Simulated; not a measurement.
## TiS$_{2}$ (P-3m1), ideal shear of a crystal plane

Theory: DFT PBE+D3(BJ), scalar-relativistic, plane waves, PAW. The runs took a 420 eV cutoff, a Γ-centred 13×13×3 mesh and Gaussian smearing (0.15 eV). No spin polarisation. Energies are free energies at this smearing, counted from the undisturbed cell; pressure is positive in compression.

Reference structure (relaxed at this level):

```
Ti S
1.0
    -3.35906    0.00000    0.00000
    -1.67953   -2.90903    0.00000
     0.00000    0.00000   16.54429
Ti S
3 6
Direct
  0.33333 0.33333 0.29020
  0.33333 0.33333 0.62357
  0.33333 0.33333 0.95683
  0.66667 0.66667 0.37657
  0.66667 0.66667 0.70993
  0.66667 0.66667 0.04320
  0.00000 0.00000 0.53720
  0.00000 0.00000 0.87047
  0.00000 0.00000 0.20383
```

The cut lies on the cell's a–b face, a (0 0 1) plane (indices in the standard cell, whose axes needn't be the Cartesian ones shown) of area 9.77 Å², between layers 1.43 Å apart. Vector c is tilted by f times 1·a + 0·b (length 3.359 Å) with the atoms' Cartesian places fixed: one unrelaxed fault a cell. The traction is dγ/du, the slope of γ against the slip u in Å. Some rows repeat others by symmetry and weren't run.

```
     f  γ (mJ/m²) traction (GPa)
0.0000          0             0.0
0.1000        389            23.8
0.2000       1675            53.3
0.3000       3890            74.8
0.4000       6262            58.2
0.5000       7314             0.0
0.6000       6262           -58.2
0.7000       3890           -74.8
0.8000       1675           -53.3
0.9000        389           -23.8
```

Question: Read off the first barrier and the stress needed to climb it, and compare with Frenkel's sinusoid.

Answer: The first sampled maximum lies at f = 0.500, a slip of 1.68 Å, with γ ≈ 7314 mJ/m², which stands in for the unstable fault energy γ_us, and the steepest sampled slope before it is 74.8 GPa. A sinusoid γ = γ_us sin²(πu/λ) with its maximum there has λ = 3.36 Å and a largest slope πγ_us/λ = 68.4 GPa (1 mJ/m² per Å = 0.01 GPa). The stand-in is too high: the stress and forces give a traction of 173.1 GPa across the line at this point, so it is no saddle, and slip that bends off the line crosses lower.

Question: Is there a metastable fault on this line?

Answer: Apart from points where γ returns to about zero, no local minimum shows among the samples, so at this sampling the line offers no fault for a dislocation to split on; a fault can still lie off the line.

The cut is rigid; relaxing the faces lowers these energies and usually the stresses.

In a metal these slopes depend on the k mesh and the smearing.

Cost: 6 runs of about 7.3 core-minutes in all, on Intel Xeon 6975P-C (Granite Rapids) (shared hosts).